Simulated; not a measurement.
# TiO2 (I4_1/amd): phonon calculation by finite displacements from a Python script

The task is a phonon calculation by finite displacements, for TiO2 (I4_1/amd).

Computed with an electronic-structure code, driven from Python. Level of theory: DFT PBEsol, plane waves, PAW.

**1. Starting point**

It takes space group I4_1/amd (No. 141, tetragonal). Conventional cell: a = 3.784 Å, b = 3.784 Å, c = 9.515 Å, α = 90.00°, β = 90.00°, γ = 90.00°. Ti (site symmetry -4m2) is surrounded by 6 O at 1.93 to 1.98 Å. O (site symmetry 2mm) has 3 Ti at 1.93 to 1.98 Å as nearest neighbours.

Input file tio2.extxyz:

```xyz
6
Lattice="-1.8921 1.8921 4.7573 1.8921 -1.8921 4.7573 1.8921 1.8921 -4.7573" Properties=species:S:1:pos:R:3 pbc="T T T"
Ti    0.00000000    0.00000000    0.00000000
Ti    0.00000000    1.89210000    2.37865000
O     0.00000000   -0.00000000    1.97998826
O     0.00000000    1.89210000    4.35863826
O     0.00000000    1.89210000    0.39866174
O    -0.00000000    0.00000000    7.53461174
```

**2. The script**

run_phonons.py

```python
from pathlib import Path
import warnings

import dft as az
import numpy as np


def main() -> None:
    warnings.simplefilter("ignore", az.DeckWarning)

    system = az.Crystal.from_extxyz("tio2.extxyz")

    calc = system.calculation()
    calc = calc.functional(az.Functional.PBESOL)
    calc = calc.occupations("Fixed")
    calc = calc.kpoints(7, 7, 7).phonons("fd", supercell=1, amplitude=0.01)
    result = calc.run(threads=1, runs_dir="out")
    folder = Path(result.output_folder) / "results"
    ph = result.phonons

    for mode, w in enumerate(ph.gamma_omega_inv_cm, start=1):
        print(f"Gamma mode {mode:2d}: {w:8.1f} 1/cm  {w / 33.35641:7.3f} THz")
    print(f"{ph.n_members} displaced supercells, sum-rule residual {ph.asr_residual_pre_ev_ang2:.1e} eV/A^2")
    optical = np.sort(ph.gamma_omega_inv_cm)
    print("imaginary modes at Gamma:", int((optical < -10).sum()), "- highest mode", round(float(optical[-1]), 1), "1/cm")


if __name__ == "__main__":
    main()
```

**3. The calls as engine input**

The engine receives this input:

```yaml
crystal:
  lattice:
    - [-1.8921, 1.8921, 4.7573]
    - [1.8921, -1.8921, 4.7573]
    - [1.8921, 1.8921, -4.7573]
  atoms:
    - { symbol: Ti, position: [0.0, 0.0, 0.0] }
    - { symbol: Ti, position: [0.75, 0.25, 0.5] }
    - { symbol: O, position: [0.2081, 0.2081, 0.0] }
    - { symbol: O, position: [0.9581000000000001, 0.45810000000000006, 0.5] }
    - { symbol: O, position: [0.5419, 0.0419, 0.5] }
    - { symbol: O, position: [0.7919, 0.7919, 0.0] }
kpoints:
  mp_grid:
    grid: [7, 7, 7]
hamiltonian:
  xc: pbesol
scf:
  occupations:
    method: fixed
phonons:
  method: fd
  supercell: [1, 1, 1]
  amplitude: 0.01
```

**4. Launch**

Started as:

```sh
> python run_phonons.py
```

Q: Predict the main results. Wanted: free energy; gap on the mesh; largest force; highest frequency.

The runs gave:

| quantity | value |
| --- | --- |
| free energy | -7199.7314 eV (-1199.9552 eV/atom) |
| gap on the mesh | 2.07 eV |
| largest force | 0.009 eV/Å |
| highest frequency | 609 cm⁻¹ |
| imaginary modes at these points | none |

The long-range field of a polar crystal is left out, so longitudinal optical modes near Γ lie too low. No mode at these points is imaginary. Only Γ is listed, so instabilities elsewhere in the zone are not shown. The highest lies at 609 cm⁻¹ (18.2 THz). On the mesh the gap is 2.07 eV; the true edges may lie between its points. Against the measured gap of TiO2, 3.79 eV (an exciton energy, a little under the gap; 20 K; “Strongly bound excitons in anatase TiO2 single crystals and nanoparticles”, 2016, arxiv:1601.01244), the calculated 2.07 eV is off by -45.3 %. 2 values of this kind are on record (3.17 to 3.79 eV); this one was drawn at random. Semilocal functionals underestimate gaps, which is the main cause of such a shortfall; excitons and temperature, left out, lower measured gaps and so can't explain it. The forces are small. What to keep in mind:
- Spin is left out of this run.
- The cell isn't relaxed first, so the values belong to this volume.
- No non-analytic term is added, so at the zone centre the longitudinal optical modes of a polar crystal aren't split off.
- Some modes are imaginary (printed negative) at these settings, from an unstable structure or from unconverged force constants, so sums over modes carry no meaning.
- The structure is taken as given and the supercell is small; imaginary modes can come from an unrelaxed or unstable start.

**Sources of the measured values.**

**Q: What are the cell and the bond lengths?**

A: Anatase is tetragonal, space group I4₁/amd, with compiled cell edges a = 3.7842 Å and c = 9.5146 Å [6]. A compiled EXAFS result, taken at the Ti K edge, puts the six nearest oxygens at an average of 1.97 Å from titanium [7]; the shell in fact consists of four shorter and two slightly longer bonds. The handbook density of 3.84 g/cm³ [8] is a little over 1% below what this cell implies for stoichiometric TiO₂. The density therefore suits a rough check only.

**Q: Where does direct optical absorption set in?**

A: Ellipsometry at 20 K on an undoped single crystal shows a sharp peak at 3.79 eV for light polarized perpendicular to c, with an Urbach tail below it, and a broader feature at 4.61 eV [5]. For light polarized along c the peak is at 4.13 eV [5]. The 3.79 and 4.13 eV peaks stay in place in a crystal n-doped to 2 × 10¹⁹ cm⁻³ [5]. The source reports strongly bound excitons in anatase [5], so the 3.79 eV peak is not the direct quasiparticle gap, which lies higher by roughly 0.2 eV. The smallest gap is indirect and lies below the peak.

**Q: Where are the Raman lines?**

A: In a commercial powder with crystallites of about 200 nm, excited at 514.5 nm, the Eg modes are at 143.0 (at 298 K), 197.8 and 638.4 cm⁻¹, and the lower B1g mode is at 394.8 cm⁻¹, all at room temperature and within ±0.6 cm⁻¹ [2]. A single position, 516.1 cm⁻¹, is given for both A1g and the upper B1g mode [2], so it cannot test the splitting between them.

**Q: How do the infrared modes respond to strain?**

A: Single-crystal values quoted from earlier work put the two transverse Eu modes at 262.0 and 435 cm⁻¹, and the A2u mode at 367 cm⁻¹ [9]. Epitaxial films on (110) NdGaO₃, stretched in the plane and compressed along c, have lower Eu frequencies at room temperature. In a 20 nm film strained by 1.67% along a and 1.44% along b, the lower mode is at 242.7 or 244.6 cm⁻¹, depending on polarization, and the upper one at 425.8 or 424.9 cm⁻¹ [9]. In films of 80 and 100 nm, with strains of 0.8% or less, the lower mode lies between 252.8 and 257.3 cm⁻¹ [9]. The source regards the shifts in these two films as equal within error, and argues from the small Eu shifts that a dramatic softening of the A2u mode is unlikely [9].

**Q: What is its thermochemistry at room temperature?**

A: Compiled values give an enthalpy of formation from the elements of −224.6 kcal/mol at 298.15 K [1], a standard entropy of 49.9 J/(mol K) at 298 K [3] and a heat capacity Cp of 55.3 J/(mol K) at 298.15 K [4]. The enthalpy is too coarse a test for the energy difference between anatase and rutile, which is only a few kJ/mol.

Sources

[1] a printed reference work, on thermochemical properties of inorganic elements and compounds
[2] "Contactless Temperature Sensing at the Microscale Based on Titanium Dioxide Raman Thermometry" (2021, doi:10.3390/bios11040102)
[3] a printed reference work, on thermochemistry of titanium hydride, halides, oxides, carbide, nitride
[4] a printed reference work, on heat capacities of inorganic compounds
[5] "Strongly bound excitons in anatase TiO2 single crystals and nanoparticles" (2016, arXiv:1601.01244)
[6] a printed reference work, on octahedral connectivity and titanium dioxide polymorph structures
[7] a printed reference work, on structure of silica sonogels and aerogels
[8] a printed reference work, on physical properties and thermochemistry of common oxides
[9] "No clear evidence of ferroelectric order in tensile-strained anatase-TiO2 thin films grown on (110) NdGaO3 substrates" (2016, arXiv:1602.02571)

From “Strongly bound excitons in anatase TiO2 single crystals and nanoparticles”, 2016, arxiv:1601.01244, for a bulk crystal of TiO2 at 20 K: band gap 3.79 eV (an exciton energy, a little under the gap).

Timing: two timed runs behind this (inputs of 6 atoms) took 2.1 min of wall time each, on one thread of Arm Neoverse V1. The hosts were shared with other jobs. The program was a development build.
